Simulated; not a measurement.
A plane-wave DFT run (scalar-relativistic PAW potentials unless the input names others): input and command.

```yaml
crystal:
  lattice:
    - [3.6909071119, 0.0, 0.0]
    - [-1.8454535559, 3.1964193219, 0.0]
    - [0.0, 0.0, 12.6628270177]
  atoms:
    - { symbol: Sn, position: [0.3333333333, 0.6666666667, 0.6250097587] }
    - { symbol: Sn, position: [0.6666666667, 0.3333333333, 0.1250097587] }
    - { symbol: S, position: [0.6666666667, 0.3333333333, 0.7418198978] }
    - { symbol: S, position: [0.3333333333, 0.6666666667, 0.2418198978] }
    - { symbol: S, position: [0.0, 0.0, 0.0081723435] }
    - { symbol: S, position: [0.0, 0.0, 0.5081723435] }
basis:
  ecutwfc: "40 Ry/bohr"
kpoints:
  mp_grid: { grid: [12, 12, 4] }
hamiltonian:
  xc: pbe
  dispersion: d3bj
scf:
  occupations: { method: gaussian, width: 0.02 }
  max_iter: 80
output:
  forces: true
  eigenvalues: true
  stress: true
```

```bash
dft run input.yaml --threads 1 --pin off --max-ram 2560MiB --backend cpu --events-out ev --progress --plain --runs-dir out
```

Q: What will the program do with this input?

A: The program refuses it, because of a cutoff in the wrong unit (basis.ecutwfc: 420 → "40 Ry/bohr"). With the sound run's settings it is accepted.

Abridged log:
```
Error: YAML parse error: error: line 14 column 12: unknown unit factor `Ry/bohr`
  --> <input>:14:12
   |
12 |     - { symbol: S, position: [0.0, 0.0, 0.5081723435] }
13 | basis:
14 |   ecutwfc: "40 Ry/bohr"
   |            ^ unknown unit factor `Ry/bohr`
15 | kpoints:
16 |   mp_grid: { grid: [12, 12, 4] }
   |
```